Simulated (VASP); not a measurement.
Write the native input for VASP 6.6.1 that does the following.

| Quantity | Value |
| --- | --- |
| Task | single point |
| Functional | LDA |
| Potentials or basis | VASP PAW LDA potentials, release 64 (Si) |
| Cutoff | 350 eV |
| k mesh | 2 × 3 × 3 |
| Occupations | gaussian, width 0.03 eV |
| Spin | collinear spin, ferromagnetic start |
| Starting moments | [0.0, 0.0, 0.0, 0.0, 0.0, 0.0, 0.0, 0.0, 0.0, 0.0, 0.0, 0.5, 0.5, 0.5, 0.0, 0.0, 0.0, 0.0, 0.0, 0.5, 0.0, 0.0, 0.0] μB |
| Fixed moment | 2 μB |
| Dq | 0 |
| Further INCAR settings | LREAL = Auto; ALGO = Normal; EDIFF = 1e-05; NBANDS = 67; ISYM = 0 |

The structure of Si (a cell with a defect) lies in POSCAR:

```
Si                                      
1.0
    0.0000000000      8.1555000000      8.1555000000
    5.4370000000      0.0000000000      5.4370000000
    5.4370000000      5.4370000000      0.0000000000
  Si            
    23
Direct
     0.9988833911322686    0.0007337021800373    0.5019170841072067
     0.9986531046004531    0.5000798784103277    0.0016961563734452
     0.9995087621216560    0.4986352427338352    0.5015679699013846
     0.3296803210385138    0.0005132156579629    0.0014680021338176
     0.3284369983442158    0.0012643391895893    0.5055168918062418
     0.3292392073623653    0.5027870771954588    0.0020769087920007
     0.3316418111934060    0.5005941116641859    0.5013309964426695
     0.6674745500843112    0.0031179937740818    0.0029136684519447
     0.6688278559331605    0.0021520227227438    0.4939845792830939
     0.6682049588743185    0.4954420979407552    0.0015471414028944
     0.6664162126439925    0.5007903052323122    0.5006302808425143
     0.0781434845043258    0.1222455443526813    0.1237325489487793
     0.0779453749880154    0.1199280253225940    0.6430046988072882
     0.0791387612360370    0.6361803563194446    0.1231906819628907
     0.0812194813694770    0.6258557203812677    0.6267035639260773
     0.4141191279904362    0.1256986692545776    0.1279879933837175
     0.4171986246035116    0.1248657266973830    0.6245946063781976
     0.4168655671060817    0.6238019134441370    0.1255739079584104
     0.4160390795343069    0.6251305757667014    0.6261080148888973
     0.7651448942883577    0.1191050084599744    0.1174498409696586
     0.7486186297792845    0.1247470041201354    0.6271502129261262
     0.7484847157024840    0.6274939793490886    0.1246420639176847
     0.7496500855690268    0.6265414898307359    0.6259931863950778
```

These files were run (other wordings do the same):

INCAR

```
SYSTEM = Si
ALGO = Normal
EDIFF = 1E-5
ENCUT = 350
GGA = CA
ISIF = 2
ISMEAR = 0
ISPIN = 2
ISYM = 0
KPAR = 4
LASPH = .TRUE.
LCHARG = .FALSE.
LORBIT = 11
LREAL = Auto
LWAVE = .FALSE.
MAGMOM = 0 0 0 0 0 0 0 0 0 0 0 0.5 0.5 0.5 0 0 0 0 0 0.5 0 0 0
NBANDS = 67
NELM = 120
NUPDOWN = 2
PREC = Accurate
SIGMA = 0.03
```

KPOINTS

```
k-points
0
G
  2 3 3
  0 0 0
```

Potentials or basis: VASP PAW LDA potentials, release 64 (Si).

The run is started by

```console
$ cat potpaw_LDA.64/Si/POTCAR > POTCAR
$ mpirun -np 4 vasp_std > vasp.out
```

Results of the run:

- Pressure: -3.4 GPa
- Largest force: 0.110 eV/Å
- Net moment: 2.00 μB per cell
- Site moments: Si +0.01, +0.03, +0.02, +0.10, +0.04, +0.16 μB
- Valence electrons inside the program's atomic spheres: Si 1.69, 1.70, 1.63, 1.68, 1.64

Caveat: the cell was measured hot, at 618 K; the total moment is fixed, so each spin has its own Fermi level.

Run time: 2 min on 4 MPI ranks on Intel(R) Xeon(R) Platinum 8375C CPU @ 2.90GHz (Ice Lake), on a shared host, peak memory 0.44 GiB a rank.
